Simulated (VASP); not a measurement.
This VASP 6.6.1 run on ScAs needs a look.

File run.py:

```python
from ase.calculators.vasp import Vasp
from ase.dft.bandgap import bandgap
from ase.spacegroup import crystal

atoms = crystal(
    ['As', 'Sc'],
    basis=[[0.5, 0.0, 0.0], [0.0, 0.0, 0.0]],
    spacegroup=225,
    setting=1,
    cellpar=[5.464, 5.464, 5.464, 90.0, 90.0, 90.0],
    primitive_cell=True,
)
calc = Vasp(
    directory='calc',
    xc='rpbe',
    pp='PBE',
    setups='minimal',
    prec='Accurate',
    encut=500,
    ediff=1e-06,
    ismear=0,
    sigma=0.05,
    lreal=False,
    lasph=True,
    nelm=61,
    algo='Normal',
    isif=2,
    lwave=False,
    lcharg=True,
    lmaxmix=4,
    ivdw=12,
    icharg=11,
    kpts=[8, 8, 8],
    gamma=True,
)
atoms.calc = calc

print('energy (eV):', atoms.get_potential_energy())
print('free energy (eV):', atoms.get_potential_energy(force_consistent=True))
efermi = calc.get_fermi_level()
print('Fermi level (eV):', efermi)
path = atoms.cell.bandpath(npoints=60, eps=1e-4)
print('path:', path.path)
calc.set(kpts=path.kpts, reciprocal=True, icharg=11, isym=0, lcharg=False)
calc.calculate(atoms)
print('gap on the path (eV):', bandgap(calc, efermi=efermi)[0])
print('direct gap on the path (eV):', bandgap(calc, efermi=efermi, direct=True)[0])
```

Potentials or basis: VASP PAW PBE potentials, release 64 (As, Sc_sv).

Command:

```bash
$ python run.py
```

Output:

```text
Traceback (most recent call last):
  ...
ase.calculators.calculator.CalculationFailed: vasp in <dir> returned an error: 1 stderr is in vasp.out
```

OUTCAR:

```text
ENCUT = 500.000000
   EDIFF = 1.00e-06
   GGA = RP
[... 187 lines left out ...]
 Gauss-broadening in eV      SIGMA  =   0.05
  energy-cutoff  :      500.00
  volume of cell :       40.78
 maximum number of plane-waves:      1056
```

Among its messages:

```text
ERROR: charge density could not be read from file CHGCAR for ICHARG>10 ---->  I REFUSE TO CONTINUE WITH THIS SICK JOB ... BYE!!! <----
```

Q: What happened, and what is wrong with the input?

A: The input was rejected before any iteration. The input holds a flaw that was put in on purpose: density file missing or never updated (ICHARG = 11).

Time and hardware: the RPBE+D3(BJ) band structure behind this (2 atoms in its input) lasted 3.6 s of wall time on one MPI rank of Intel Xeon Platinum 8488C (Sapphire Rapids). The host was shared with other jobs, which can slow a run.
